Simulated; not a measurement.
# TiSe2 (P-3m1): further runs

Runs on TiSe2. Level: PBEsol. Tasks: relaxation of cell and atoms.

The COD entry that gives the cell may itself be a prediction, so a difference from it is no test against experiment.

Program: an electronic-structure code. These are calculated values, not measurements. Logs are shortened: lines on timing, memory, paths and dates and some standing lists are left out, and cuts for length are marked.

**1. The structure**

Symmetry: P-3m1, No. 164, trigonal system. The conventional cell has a = 3.536 Å, b = 3.536 Å, c = 6.004 Å, α = 90.00°, β = 90.00°, γ = 120.00°. Around Se (site symmetry 3m) lie 3 Ti at 2.55 Å. Ti (site symmetry -3m) is surrounded by 6 Se at 2.55 Å.

**2. Relaxation of cell and atoms, PBEsol**

File input.yaml:

```yaml
crystal:
  lattice:
    - [3.536, 0.0, 0.0]
    - [-1.768, 3.0622658278, 0.0]
    - [0.0, 0.0, 6.004]
  atoms:
    - { symbol: Se, position: [0.6666666667, 0.3333333333, 0.7448] }
    - { symbol: Se, position: [0.3333333333, 0.6666666667, 0.2552] }
    - { symbol: Ti, position: [0.0, 0.0, 0.0] }
kpoints:
  mp_grid: { grid: [9, 9, 5] }
scf:
  occupations: { method: fermi_dirac, width: 0.05 }
hamiltonian:
  xc: pbesol
  pseudopotentials: { kind: all_electron, lapw: { basis_error: 0.002 } }
output:
  forces: true
  stress: true
relax:
  f_tol: 0.005
  max_steps: 60
  cell: {}
```

Potentials or basis: all-electron LAPW, scalar-relativistic.

On the command line:

```sh
$ dft run input.yaml --threads 2 --pin off --max-ram 8192MiB --backend cpu --events-out ev --progress --plain --runs-dir out
```

The program printed:

```text
Warning: RAYON_NUM_THREADS=2 ignored (pool sized by the plan → 2); use --threads N
The last accepted step is kept in <dir> (removed where the run ends without a failure and the disk answers)
LAPW: plane waves up to 8.350 Å⁻¹, error target 2.0e-3 eV per atom; small_component_spin mean_spin; Ti in spheres of 1.239 Å, 12 of its electrons in bands, Dirac shells []; Se in spheres of 1.237 Å, 24 of its electrons in bands, Dirac shells [] (how accurate: hamiltonian.pseudopotentials.lapw.basis_error, Limitations)
Engine: dft, aarch64-unknown-linux-gnu
Pseudopotentials: kind: all_electron
Pseudopotential: Se, LAPW, valence charge 24, lapw/all_electron/scalar/gaussian/Se, Koelling and Harmon's equation, gaussian nucleus
Pseudopotential: Ti, LAPW, valence charge 12, lapw/all_electron/scalar/gaussian/Ti, Koelling and Harmon's equation, gaussian nucleus
Functional definition: PBEsol
  exchange = pbesol_x
  correlation = pbesol_c
Crystal: 3 atoms, lattice volume = 65.012 Å³
Basis set: ecut = 265.65141333269537 eV, 651 PW (Γ), exchange–correlation at level 2
Bands: 36, of which v1, the nominal top of the filled ones, is band 30 counted from 1 (29 counted from 0)
Symmetry: 12 space group operations
Space group: P-3m1 (ITA 164), of the structure as read, at distance tolerance 4.0e-5 Å
k-points: 50 of 405
Non-local potential: Se, projectors of the file, none
Non-local potential: Ti, projectors of the file, none
Initial density: superposition of atomic densities (chi_scale 0.1, normalization cell, long waves kept (reshape's long-wave potential 0.10 eV rms))
Initial wavefunctions: plane waves of lowest kinetic energy (no species holds an atomic orbital)
Functional: x = pbesol(κ = 0.804, μ = 0.12345679012345678), c = pbesol(β = 0.046)
iter 1 solved again at ethr=1.61e-3 eV; its pass at ethr=1.00e-1 eV (dr2=9.68e-1 eV) is discarded
SCF iter   1: F=—  HF=-155373.039926 eV  |F-HF|=—  |Δ(HF+E_count)|=         —  Δρ=3.31e-2  dr2=9.69e-1  ethr=1.61e-3  ⟨swp⟩=2.0  Hψ=11687  notcnv=0
preconditioner: auto → LDOS  [metal: Δε(μ)=0.064 eV  Ē_g=8.325 eV  σ=0.050 eV  W_gap=0.31  n_scr=22 (ndim 8)  ℏωp=18.4 eV  f_vac=0.043  D(μ)=0.59/eV (n_scr^D=2)  β→1.0]
SCF iter   2: F=—  HF=-155373.156642 eV  |F-HF|=—  |Δ(HF+E_count)|=   1.17e-1  Δρ=3.28e-2  dr2=1.07e0  ethr=1.61e-3  ⟨swp⟩=3.0  Hψ=6218  notcnv=0
iter 3 solved again at ethr=1.37e-4 eV; its pass at ethr=1.61e-3 eV (dr2=8.23e-2 eV) is discarded
SCF iter   3: F=—  HF=-155372.627271 eV  |F-HF|=—  |Δ(HF+E_count)|=   5.29e-1  Δρ=7.35e-3  dr2=8.22e-2  ethr=1.37e-4  ⟨swp⟩=2.0  Hψ=9510  notcnv=0
SCF iter   4: F=—  HF=-155372.615719 eV  |F-HF|=—  |Δ(HF+E_count)|=         —  Δρ=2.03e-3  dr2=6.72e-3  ethr=1.37e-4  ⟨swp⟩=2.0  Hψ=5581  notcnv=0
the basis was enlarged: its passes take 85.0 KiB over the memory plan, 2 of 2 planned eigensolver slots
SCF iter   5: F=—  HF=-155372.613232 eV  |F-HF|=—  |Δ(HF+E_count)|=   2.49e-3  Δρ=2.92e-4  dr2=3.45e-5  ethr=1.12e-5  ⟨swp⟩=2.7  Hψ=5415  notcnv=0
SCF iter   6: F=—  HF=-155372.613248 eV  |F-HF|=—  |Δ(HF+E_count)|=   1.60e-5  Δρ=3.65e-5  dr2=5.10e-7  ethr=5.75e-8  ⟨swp⟩=3.0  Hψ=5497  notcnv=0
SCF iter   7: F=—  HF=-155372.613248 eV  |F-HF|=—  |Δ(HF+E_count)|=   4.70e-7  Δρ=6.79e-6  dr2=2.03e-8  ethr=8.50e-10  ⟨swp⟩=2.8  Hψ=5434  notcnv=0
SCF iter   8: F=-155372.613248 eV  HF=-155372.613248 eV  |F-HF|=1.25e-9  |Δ(HF+E_count)|=   6.77e-8  Δρ=2.20e-6  dr2=1.42e-9  ethr=3.39e-11  ⟨swp⟩=2.8  Hψ=5487  notcnv=0
SCF 1 converged in 8 iterations: F = -155372.613248 eV  dr2 = 1.42e-9
relax step   1: F+E_penalty+E_count = -155372.61324843 eV  Δ(F+E_penalty+E_count) = +0.000e0 eV  max|allowed force component| = 9.637e-2 eV/Å  Δτ_max = 0.0000 Å  P = -2.321 GPa  Ω = 65.012 Å³  (8 SCF iters, accepted)
[... 63 lines left out ...]
SCF iter   1: F=—  HF=-155372.633103 eV  |F-HF|=—  |Δ(HF+E_count)|=         —  Δρ=8.21e-6  dr2=5.26e-8  ethr=8.54e-11  ⟨swp⟩=5.2  Hψ=11419  notcnv=0  reapply=16
preconditioner: auto → LDOS  [metal: Δε(μ)=0.055 eV  Ē_g=8.120 eV  σ=0.050 eV  W_gap=0.26  n_scr=22 (ndim 8)  ℏωp=18.8 eV  f_vac=0.060  D(μ)=0.85/eV (n_scr^D=2)  β→1.0]
SCF iter   2: F=—  HF=-155372.633102 eV  |F-HF|=—  |Δ(HF+E_count)|=   4.99e-7  Δρ=7.89e-6  dr2=5.69e-8  ethr=8.54e-11  ⟨swp⟩=3.0  Hψ=5600  notcnv=0
iter 3 solved again at ethr=3.60e-12 eV; its pass at ethr=8.54e-11 eV (dr2=2.16e-9 eV) is discarded
SCF iter   3: F=-155372.633102 eV  HF=-155372.633102 eV  |F-HF|=3.06e-9  |Δ(HF+E_count)|=   3.89e-8  Δρ=1.15e-6  dr2=2.16e-9  ethr=3.60e-12  ⟨swp⟩=2.0  Hψ=8966  notcnv=0
SCF 7 converged in 3 iterations: F = -155372.633102 eV  dr2 = 2.16e-9
relax step   7: F+E_penalty+E_count = -155372.63310202 eV  Δ(F+E_penalty+E_count) = +2.583e-6 eV  max|allowed force component| = 3.463e-4 eV/Å  Δτ_max = 0.0000 Å  P = -0.011 GPa  Ω = 62.105 Å³  stress off target by 2.67e-2 GPa  SCF on the basis re-selected at this cell (its energy is not comparable with the rows above)  (3 SCF iters)
basis re-selected at this cell: Δ(F+E_penalty+E_count) = +2.583e-6 eV, ΔP = -0.001 GPa vs the last step (what re-selecting the basis moved, after the strain that the cell walked since its last selection, with what the two solves' SCF thresholds leave and, on support functions, any second-order correction that the steps lacked; it is no measure of the basis error at this ecutwfc). The dense FFT grid was sized anew with the basis: this SCF ran on 20×20×36 points, the steps before it on 20×20×32, so part of this shift can come from that change (see relax.cell in the input reference). This SCF's stress stands 2.67e-2 GPa from its target on what of the cell is left free (relax.cell.stress_tol is 5.00e-2 GPa) and its largest allowed force component is 3.46e-4 eV/Å (relax.f_tol is 5.00e-3 eV/Å): within both
SCF converged after 3 iterations
Free energy (F): -155372.633102 eV
Harris-Foulkes:  -155372.633102 eV  (|F-HF|=3.06e-9)
Internal energy: -155372.626137 eV  (E = F + TS)
E sigma→0 (E₀):  -155372.629620 eV
Entropy (-TS):   -0.006965 eV (-2.322 meV/atom)
Fermi energy:    10.768257 eV
--- Per-component energies (eV) ---
  E_band       = -3291.738719
  E_kinetic    = 158712.390383
  E_xc         = -5822.710484
  E_electrostatic = -308262.306036  (all electrons and nuclei)
  E_smearing   = -0.006965  (= −TS)
  E_closure    = 0.000000  (closes the sum)
  E_atoms      = -155354.288798  (free atoms, spherical and without spin; not in F)
  Σ components = -155372.633102   (vs F -155372.633102, Δ=0.00e0)
  Basis errors (estimates in eV, not in F): energy 8.2e-4 per atom: plane waves 7.5e-4 (4.4e-4 summed), levels above the bands 4.7e-46, relativity 2.8e-8, radial functions 6.4e-5, core shells 3.1e-6; eigenvalues (radial functions only) 1.1e-6; not estimated: angular momenta, meshes, grids; target (lapw.basis_error) 2.0e-3; muffin-tin radii Ti 1.220 Å, Se 1.218 Å
--- Forces (eV/Å), atoms counted from 1 ---
  atom   1  Se    -0.00000000    -0.00000000    -0.00034628
  atom   2  Se     0.00000000     0.00000000     0.00034628
  atom   3  Ti     0.00000000    -0.00000000     0.00000000
  max |Σ_I F_I| component: 4.63e-18 eV/Å
--- Stress (GPa, compression-positive) ---
       -0.002913       0.000000      -0.000000
        0.000000      -0.002913       0.000000
       -0.000000       0.000000      -0.026710
  P = ⅓ Tr σ = -0.0108 GPa (-0.108 kbar)
--- Relaxed structure (6 steps of the walk, 5 accepted, 1 SCFs on fresh bases) ---
  F+E_penalty+E_count = -155372.63310202 eV   max|allowed force component| = 3.463e-4 eV/Å   (the final SCF, on the basis selected at the relaxed cell)
  cell:  # Å, volume = 62.1045 Å³
    - [3.47699220674423, 8.468194094340876e-34, -1.301719509372376e-17]
    - [-1.738496103372115, 3.011163579801018, 3.2542987734309326e-18]
    - [-2.2102726058395048e-17, -6.380507419819474e-18, 5.931781591907148]
  atoms:
    - { symbol: Se, position: [0.6666666666666665, 0.3333333333333332, 0.7397434523626464] }
    - { symbol: Se, position: [0.3333333333333332, 0.6666666666666664, 0.26025654763735356] }
    - { symbol: Ti, position: [-2.469964770088159e-34, -1.0667672588661022e-34, 4.815466011483476e-20] }
```

Wall time 62 s (2 threads of Arm Neoverse V1, shared host); peak memory 0.44 GiB.

What came out:

| Quantity | Value |
| --- | --- |
| Free energy | -155372.6331 eV |
| Relaxed volume | 20.70 Å³/atom |
| Relaxed cell | a = 3.477 Å, b = 3.477 Å, c = 5.932 Å, α = 90.00°, β = 90.00°, γ = 120.00° |
| Space group after relaxing (to 0.05 Å) | P-3m1 (No. 164) |
| Energy gained by relaxing | 6.6 meV/atom |
| Ionic steps | 6 |
| Pressure after relaxing | 0.0 GPa |

The path:
| step | energy change (eV) | largest force (eV/Å) | volume (Å³) |
| --- | --- | --- | --- |
| 1 | 0.0000 | 0.0964 | 65.01 |
| 2 | -0.0044 | 0.1793 | 60.10 |
| 3 | -0.0195 | 0.0031 | 62.41 |
| 4 | -0.0198 | 0.0077 | 62.17 |
| 5 | -0.0199 | 0.0005 | 62.10 |
| 6 | -0.0199 | 0.0003 | 62.10 |

Final structure:
```cif
data_structure
_symmetry_space_group_name_H-M 'P 1'
_symmetry_Int_Tables_number 1
_cell_length_a 3.4770
_cell_length_b 3.4770
_cell_length_c 5.9318
_cell_angle_alpha 90.000
_cell_angle_beta 90.000
_cell_angle_gamma 120.000
_cell_volume 62.10
loop_
_atom_site_label
_atom_site_type_symbol
_atom_site_fract_x
_atom_site_fract_y
_atom_site_fract_z
_atom_site_occupancy
Se1 Se 0.66667 0.33333 0.73974 1
Se2 Se 0.33333 0.66667 0.26026 1
Ti1 Ti 0.00000 0.00000 0.00000 1
```

Caveat: this functional lacks dispersion, which binds the layers, so the pressure and a relaxed spacing across them are unreliable.

**3. Relaxation of cell and atoms, PBEsol, target pressure 5 GPa, at which the enthalpy is minimised**

Changes to input.yaml since step 2:

```diff
@@ -22,2 +22,2 @@
   max_steps: 60
-  cell: {}
+  cell: { p_target: 5 }
```

Potentials or basis: all-electron LAPW, scalar-relativistic.

On the command line:

```sh
$ dft run input.yaml --threads 2 --pin off --max-ram 8192MiB --backend cpu --events-out ev --progress --plain --runs-dir out
```

The program printed:

```text
Warning: RAYON_NUM_THREADS=2 ignored (pool sized by the plan → 2); use --threads N
[... 1 set-up line as earlier in the session ...]
LAPW: plane waves up to 8.350 Å⁻¹, error target 2.0e-3 eV per atom; small_component_spin mean_spin; Ti in spheres of 1.239 Å, 12 of its electrons in bands, Dirac shells []; Se in spheres of 1.237 Å, 24 of its electrons in bands, Dirac shells [] (how accurate: hamiltonian.pseudopotentials.lapw.basis_error, Limitations)
[... 7 set-up lines as earlier in the session ...]
Crystal: 3 atoms, lattice volume = 65.012 Å³
Basis set: ecut = 265.65141333269537 eV, 651 PW (Γ), exchange–correlation at level 2
Bands: 36, of which v1, the nominal top of the filled ones, is band 30 counted from 1 (29 counted from 0)
[... 2 set-up lines as earlier in the session ...]
k-points: 50 of 405
[... 5 set-up lines as earlier in the session ...]
iter 1 solved again at ethr=1.61e-3 eV; its pass at ethr=1.00e-1 eV (dr2=9.68e-1 eV) is discarded
SCF iter   1: F=—  HF=-155373.039926 eV  |F-HF|=—  |Δ(HF+E_count)|=         —  Δρ=3.31e-2  dr2=9.69e-1  ethr=1.61e-3  ⟨swp⟩=2.0  Hψ=11687  notcnv=0
preconditioner: auto → LDOS  [metal: Δε(μ)=0.064 eV  Ē_g=8.325 eV  σ=0.050 eV  W_gap=0.31  n_scr=22 (ndim 8)  ℏωp=18.4 eV  f_vac=0.043  D(μ)=0.59/eV (n_scr^D=2)  β→1.0]
SCF iter   2: F=—  HF=-155373.156642 eV  |F-HF|=—  |Δ(HF+E_count)|=   1.17e-1  Δρ=3.28e-2  dr2=1.07e0  ethr=1.61e-3  ⟨swp⟩=3.0  Hψ=6218  notcnv=0
iter 3 solved again at ethr=1.37e-4 eV; its pass at ethr=1.61e-3 eV (dr2=8.23e-2 eV) is discarded
SCF iter   3: F=—  HF=-155372.627271 eV  |F-HF|=—  |Δ(HF+E_count)|=   5.29e-1  Δρ=7.35e-3  dr2=8.22e-2  ethr=1.37e-4  ⟨swp⟩=2.0  Hψ=9510  notcnv=0
SCF iter   4: F=—  HF=-155372.615719 eV  |F-HF|=—  |Δ(HF+E_count)|=         —  Δρ=2.03e-3  dr2=6.72e-3  ethr=1.37e-4  ⟨swp⟩=2.0  Hψ=5581  notcnv=0
the basis was enlarged: its passes take 85.0 KiB over the memory plan, 2 of 2 planned eigensolver slots
SCF iter   5: F=—  HF=-155372.613232 eV  |F-HF|=—  |Δ(HF+E_count)|=   2.49e-3  Δρ=2.92e-4  dr2=3.45e-5  ethr=1.12e-5  ⟨swp⟩=2.7  Hψ=5415  notcnv=0
SCF iter   6: F=—  HF=-155372.613248 eV  |F-HF|=—  |Δ(HF+E_count)|=   1.60e-5  Δρ=3.65e-5  dr2=5.10e-7  ethr=5.75e-8  ⟨swp⟩=3.0  Hψ=5497  notcnv=0
SCF iter   7: F=—  HF=-155372.613248 eV  |F-HF|=—  |Δ(HF+E_count)|=   4.70e-7  Δρ=6.79e-6  dr2=2.03e-8  ethr=8.50e-10  ⟨swp⟩=2.8  Hψ=5434  notcnv=0
SCF iter   8: F=-155372.613248 eV  HF=-155372.613248 eV  |F-HF|=1.25e-9  |Δ(HF+E_count)|=   6.77e-8  Δρ=2.20e-6  dr2=1.42e-9  ethr=3.39e-11  ⟨swp⟩=2.8  Hψ=5487  notcnv=0
SCF 1 converged in 8 iterations: F = -155372.613248 eV  dr2 = 1.42e-9
relax step   1: F+E_penalty+E_count = -155372.61324843 eV  Δ(F+E_penalty+E_count) = +0.000e0 eV  max|allowed force component| = 9.637e-2 eV/Å  Δτ_max = 0.0000 Å  P = -2.321 GPa  Ω = 65.012 Å³  (8 SCF iters, accepted)
Crystal: 3 atoms, lattice volume = 56.258 Å³
Basis set: ecut = 292.5414983538143 eV, 651 PW (Γ), exchange–correlation at level 2
Initial density: handed on by an earlier stage of this run
Initial wavefunctions: those handed on with the density
[... 15 lines left out ...]
preconditioner: auto → LDOS  [metal: Δε(μ)=0.021 eV  Ē_g=8.482 eV  σ=0.050 eV  W_gap=0.10  n_scr=22 (ndim 8)  ℏωp=19.8 eV  f_vac=0.019  D(μ)=1.07/eV (n_scr^D=2)  β→1.0]
SCF iter   2: F=—  HF=-155372.553227 eV  |F-HF|=—  |Δ(HF+E_count)|=   2.45e-5  Δρ=8.49e-4  dr2=1.40e-3  ethr=2.94e-6  ⟨swp⟩=2.2  Hψ=5170  notcnv=0
[... 15 lines left out ...]
SCF iter   5: F=-155372.559748 eV  HF=-155372.559748 eV  |F-HF|=5.82e-10  |Δ(HF+E_count)|=   3.39e-8  Δρ=2.97e-6  dr2=3.01e-9  ethr=5.61e-11  ⟨swp⟩=2.1  Hψ=5164  notcnv=0
SCF 4 converged in 5 iterations: F = -155372.559748 eV  dr2 = 3.01e-9
relax step   4: F+E_penalty+E_count = -155372.55974835 eV  Δ(F+E_penalty+E_count) = -6.747e-3 eV  max|allowed force component| = 8.982e-3 eV/Å  Δτ_max = 0.0082 Å  P = +4.928 GPa  Ω = 56.530 Å³  (5 SCF iters, accepted)
Crystal: 3 atoms, lattice volume = 56.426 Å³
Basis set: ecut = 291.95995503454 eV, 651 PW (Γ), exchange–correlation at level 2
iter 1 solved again at ethr=9.73e-8 eV; its pass at ethr=1.00e-1 eV (dr2=5.84e-5 eV) is discarded
SCF iter   1: F=—  HF=-155372.556554 eV  |F-HF|=—  |Δ(HF+E_count)|=         —  Δρ=1.50e-4  dr2=2.54e-5  ethr=9.73e-8  ⟨swp⟩=4.4  Hψ=10075  notcnv=0
preconditioner: auto → LDOS  [metal: Δε(μ)=0.033 eV  Ē_g=8.469 eV  σ=0.050 eV  W_gap=0.17  n_scr=22 (ndim 8)  ℏωp=19.8 eV  f_vac=0.021  D(μ)=1.09/eV (n_scr^D=2)  β→1.0]
SCF iter   2: F=—  HF=-155372.556551 eV  |F-HF|=—  |Δ(HF+E_count)|=   2.74e-6  Δρ=1.09e-4  dr2=1.71e-5  ethr=4.23e-8  ⟨swp⟩=2.1  Hψ=5170  notcnv=0
iter 3 solved again at ethr=3.92e-10 eV; its pass at ethr=2.84e-8 eV (dr2=2.35e-7 eV) is discarded
SCF iter   3: F=—  HF=-155372.556547 eV  |F-HF|=—  |Δ(HF+E_count)|=   3.50e-6  Δρ=1.39e-5  dr2=2.36e-7  ethr=3.92e-10  ⟨swp⟩=2.0  Hψ=8872  notcnv=0
SCF iter   4: F=-155372.556547 eV  HF=-155372.556547 eV  |F-HF|=1.01e-8  |Δ(HF+E_count)|=   3.04e-8  Δρ=2.04e-6  dr2=3.79e-9  ethr=3.92e-10  ⟨swp⟩=2.0  Hψ=5161  notcnv=0
SCF 5 converged in 4 iterations: F = -155372.556547 eV  dr2 = 3.79e-9
relax step   5: F+E_penalty+E_count = -155372.55654728 eV  Δ(F+E_penalty+E_count) = +3.201e-3 eV  max|allowed force component| = 1.520e-3 eV/Å  Δτ_max = 0.0023 Å  P = +5.024 GPa  Ω = 56.426 Å³  (4 SCF iters, accepted)
iter 1 solved again at ethr=1.54e-11 eV; its pass at ethr=1.00e-1 eV (dr2=9.27e-9 eV) is discarded
SCF iter   1: F=—  HF=-155372.556561 eV  |F-HF|=—  |Δ(HF+E_count)|=         —  Δρ=3.77e-6  dr2=5.62e-9  ethr=1.54e-11  ⟨swp⟩=5.3  Hψ=14947  notcnv=0  reapply=49
preconditioner: auto → LDOS  [metal: Δε(μ)=0.034 eV  Ē_g=8.471 eV  σ=0.050 eV  W_gap=0.17  n_scr=22 (ndim 8)  ℏωp=19.8 eV  f_vac=0.022  D(μ)=1.09/eV (n_scr^D=2)  β→1.0]
SCF iter   2: F=-155372.556560 eV  HF=-155372.556560 eV  |F-HF|=1.78e-8  |Δ(HF+E_count)|=   1.41e-6  Δρ=1.76e-6  dr2=7.74e-9  ethr=9.37e-12  ⟨swp⟩=3.0  Hψ=5722  notcnv=0
SCF 6 converged in 2 iterations: F = -155372.556560 eV  dr2 = 7.74e-9
relax step   6: F+E_penalty+E_count = -155372.55656003 eV  Δ(F+E_penalty+E_count) = -1.275e-5 eV  max|allowed force component| = 1.457e-3 eV/Å  Δτ_max = 0.0000 Å  P = +5.023 GPa  Ω = 56.426 Å³  stress off target by 3.31e-2 GPa  SCF on the basis re-selected at this cell (its energy is not comparable with the rows above)  (2 SCF iters)
basis re-selected at this cell: Δ(F+E_penalty+E_count) = -1.275e-5 eV, ΔP = -0.001 GPa vs the last step (what re-selecting the basis moved, after the strain that the cell walked since its last selection, with what the two solves' SCF thresholds leave and, on support functions, any second-order correction that the steps lacked; it is no measure of the basis error at this ecutwfc). This SCF's stress stands 3.31e-2 GPa from its target on what of the cell is left free (relax.cell.stress_tol is 5.00e-2 GPa) and its largest allowed force component is 1.46e-3 eV/Å (relax.f_tol is 5.00e-3 eV/Å): within both
SCF converged after 2 iterations
Free energy (F): -155372.556560 eV
Harris-Foulkes:  -155372.556560 eV  (|F-HF|=1.78e-8)
Internal energy: -155372.548127 eV  (E = F + TS)
E sigma→0 (E₀):  -155372.552343 eV
Entropy (-TS):   -0.008433 eV (-2.811 meV/atom)
Fermi energy:    12.424440 eV
--- Per-component energies (eV) ---
  E_band       = -3198.623374
  E_kinetic    = 158717.415131
  E_xc         = -5824.453564
  E_electrostatic = -308265.509694  (all electrons and nuclei)
  E_smearing   = -0.008433  (= −TS)
  E_closure    = 0.000000  (closes the sum)
  E_atoms      = -155354.288798  (free atoms, spherical and without spin; not in F)
  Σ components = -155372.556560   (vs F -155372.556560, Δ=0.00e0)
  Basis errors (estimates in eV, not in F): energy 9.3e-4 per atom: plane waves 8.7e-4 (5.2e-4 summed), levels above the bands 9.5e-46, relativity 2.2e-8, radial functions 4.8e-5, core shells 7.0e-6; eigenvalues (radial functions only) 7.0e-7; not estimated: angular momenta, meshes, grids; target (lapw.basis_error) 2.0e-3; muffin-tin radii Ti 1.182 Å, Se 1.180 Å
--- Forces (eV/Å), atoms counted from 1 ---
  atom   1  Se     0.00000000    -0.00000000    -0.00145744
  atom   2  Se    -0.00000000     0.00000000     0.00145744
  atom   3  Ti     0.00000000     0.00000000     0.00000000
  max |Σ_I F_I| component: 4.63e-18 eV/Å
--- Stress (GPa, compression-positive) ---
        5.017709      -0.000000      -0.000000
       -0.000000       5.017709      -0.000000
       -0.000000      -0.000000       5.033128
  P = ⅓ Tr σ = 5.0228 GPa (50.228 kbar)
--- Relaxed structure (5 steps of the walk, 5 accepted, 1 SCFs on fresh bases) ---
  F+E_penalty+E_count = -155372.55656003 eV   max|allowed force component| = 1.457e-3 eV/Å   (the final SCF, on the basis selected at the relaxed cell)
  cell:  # Å, volume = 56.4260 Å³
    - [3.3948410626004715, 4.742188692830891e-33, -4.456692667096011e-17]
    - [-1.6974205313002357, 2.9400186020225667, 1.1141731667740026e-17]
    - [-7.567302820465166e-17, -2.1844921602174893e-17, 5.653398081170808]
  atoms:
    - { symbol: Se, position: [0.6666666666666666, 0.3333333333333333, 0.7245368944470371] }
    - { symbol: Se, position: [0.3333333333333333, 0.6666666666666666, 0.2754631055529629] }
    - { symbol: Ti, position: [2.0916812025592986e-34, 1.3427912398217493e-34, 1.4446398034450425e-19] }
```

It took 51 s on 2 threads of Arm Neoverse V1, shared host; peak memory 0.43 GiB.

Results:

* Free energy: -155372.5566 eV
* Relaxed volume: 18.81 Å³/atom
* Relaxed cell: a = 3.395 Å, b = 3.395 Å, c = 5.653 Å, α = 90.00°, β = 90.00°, γ = 120.00°
* Space group after relaxing (to 0.05 Å): P-3m1 (No. 164)
* Energy change on relaxing (the enthalpy is what falls): +18.9 meV/atom
* Ionic steps: 6
* Pressure after relaxing: 5.0 GPa

The path:
```
step  energy change (eV)  largest force (eV/Å)  volume (Å³)
   1              0.0000                0.0964        65.01
   2              0.0691                0.0593        56.26
   3              0.0602                0.0656        56.33
   4              0.0535                0.0090        56.53
   5              0.0567                0.0015        56.43
   6              0.0567                0.0015        56.43
```

Final structure:
```
CELL_PARAMETERS angstrom
3.39484 0.00000 0.00000
-1.69742 2.94002 0.00000
0.00000 0.00000 5.65340
ATOMIC_POSITIONS crystal
Se 0.66667 0.33333 0.72454
Se 0.33333 0.66667 0.27546
Ti 0.00000 0.00000 0.00000
```

Caveat: this functional lacks dispersion, which binds the layers, so the pressure and a relaxed spacing across them are unreliable.

(Part 1 of 2 ends here.)
